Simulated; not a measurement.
All numbers below come from DFT PBE, scalar-relativistic, plane waves, PAW. All cells share a 420 eV cutoff and Γ-centred k meshes spaced at most 0.3 Å⁻¹ (0.19 for metals, 2π included).

These are static lattice energies at zero pressure. Larger cells and other orderings weren't all tried, so the list isn't exhaustive. Spin–orbit coupling is left out. No run is spin-polarised.

3 distinct structures were compared, and only named types are asked about.

**Question.** Which is lower for Rb2Te, the fluorite or the cotunnite structure, and by how much?

**Answer.** The fluorite structure, by 19 meV/atom. It takes 53.0 Å³/atom against 47.9.

Cost: 3 runs of about 4.8 core-minutes in all, on Intel Xeon Platinum 8488C (Sapphire Rapids), Arm Neoverse V1, Intel Xeon Platinum 8259CL (Skylake/Cascade Lake) (shared hosts).